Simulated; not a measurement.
A 4-atom cell of MgZnO2 (P3m1) from a materials database, relaxed with r2SCAN, was run under altered settings. All numbers are computed, without spin polarisation but where a row says otherwise.

```xyz
4
Lattice="3.2607 0.0000 0.0000 -1.6303 2.8238 0.0000 0.0000 0.0000 5.1291" Properties=species:S:1:pos:R:3 pbc="T T T"
Mg    0.0000    1.8826    2.5481
Zn    1.6303    0.9413    0.0149
O     0.0000    1.8826    4.5317
O     1.6303    0.9413    1.9941
```

The base run's other keys:
```yaml
kpoints:
  mp_grid: { grid: [6, 6, 2] }
hamiltonian:
  xc: hse06
scf:
  occupations: { method: fixed }
  n_extra_bands: 5
```

It takes 16 iterations with 953 plane waves at 420 eV and 14 k points, and leaves a mean stress of +0.78 GPa. The gap over this mesh is 3.538 eV. It ran on 4 threads of Arm Neoverse N1 (shared host).

Outcomes, with energy and stress as changes against the base:
```csv
setting,outcome,ΔF (meV/atom),Δ mean stress (GPa),gap on the mesh (eV),iterations,wall time
hamiltonian.xc: pbe0,converged,–,-0.1,4.245,16,16 s
"PBE hybrid, exx coeff 0.2, omega 0.3 1/Å",converged,–,+0.9,3.000,15,16 s
hamiltonian.xc: lc_wpbe,converged,–,-1.7,8.828,18,22 s
basis.ecutwfc: 300,"converged, warned",+224,-0.1,3.553,19,12 s
```
A dash marks a value that wasn't obtained or can't be compared. Stress is positive in compression. The base took 17 s. The base's mesh is coarse for a hybrid, so its own values aren't converged.

- hamiltonian.xc: pbe0. The mean stress moves by -0.1 GPa and the gap on the mesh by +0.707 eV (to 4.245). It's another functional on the same cell, so totals aren't comparable.
- PBE hybrid, exx coeff 0.2, omega 0.3 1/Å. That is 20 % exact exchange, screened with ω = 0.3 1/Å, against HSE06's 25 % screened at 0.208 1/Å. The mean stress moves by +0.9 GPa and the gap on the mesh by -0.537 eV (to 3.000). Totals of different functionals aren't comparable.
- hamiltonian.xc: lc_wpbe. The mean stress moves by -1.7 GPa and the gap on the mesh by +5.290 eV (to 8.828). It's another functional on the same cell, so totals aren't comparable.
- basis.ecutwfc: 300. 573 plane waves in place of 953. The free energy moves by +224 meV an atom, the mean stress by -0.1 GPa and the gap on the mesh by +0.015 eV (to 3.553). The basis is too small: these are errors of the cutoff. Warned: cutoff below recommended.

The program warns that its thresholds are loose for a hybrid's stress.

The meshes of the hybrids are coarse, so their gaps aren't converged to the digits shown.
